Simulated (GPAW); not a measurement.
Crystal: Ta2N.

```
Ta N
1.0
     3.11286    0.00000    0.00000
    -1.55643    2.69582    0.00000
     0.00000    0.00000    4.86984
Ta N
2 1
Cartesian
  0.0000 1.7972 1.2404
  1.5564 0.8986 3.6294
  0.0000 0.0000 0.0000
```

The cell comes from a database or a generator and needn't be the stable form of this composition.

| Quantity | Value |
| --- | --- |
| Program | GPAW 26.7.0 |
| Task | relaxation of cell and atoms |
| Functional | PBEsol |
| Potentials or basis | PAW data sets generated in the run's folder for this functional |
| Cutoff | 800 eV |
| Basis | pw |
| k mesh | 7 × 7 × 4 |
| Occupations | fermi-dirac, width 0.05 eV |
| Spin | no spin polarisation |

At the start: pressure -9.0 GPa; volume 13.62 Å³/atom.

Problem. How do energy, volume and symmetry change on relaxing?

Solution. Over 7 steps the energy falls by 12.5 meV/atom and the volume is 13.20 Å³/atom (-3.1 %); space group P-3m1 (No. 164, to 0.05 Å).

Step by step:
```csv
step,energy change (eV),largest force (eV/Å),pressure (GPa),volume (Å³)
1,0.0000,0.2889,-9.01,40.87
2,-0.0221,0.1487,-5.87,40.42
3,-0.0361,0.1049,0.10,39.64
4,-0.0366,0.0648,-0.08,39.65
5,-0.0372,0.0206,-0.04,39.62
6,-0.0372,0.0214,0.04,39.61
7,-0.0374,0.0123,0.15,39.60
```

Final structure:
```
CELL_PARAMETERS angstrom
3.08737 0.00000 0.00000
-1.54368 2.67374 0.00000
0.00000 0.00000 4.79742
ATOMIC_POSITIONS crystal
Ta 0.33333 0.66667 0.25353
Ta 0.66667 0.33333 0.74647
N 0.00000 0.00000 0.00000
```

Caveat: the real-space grid changes only in steps as the cell moves.

The PBEsol cell relaxation behind this (3 atoms in its input) took 2.8 min on one thread of Arm Neoverse V2. The host was shared with other jobs, which can slow a run.
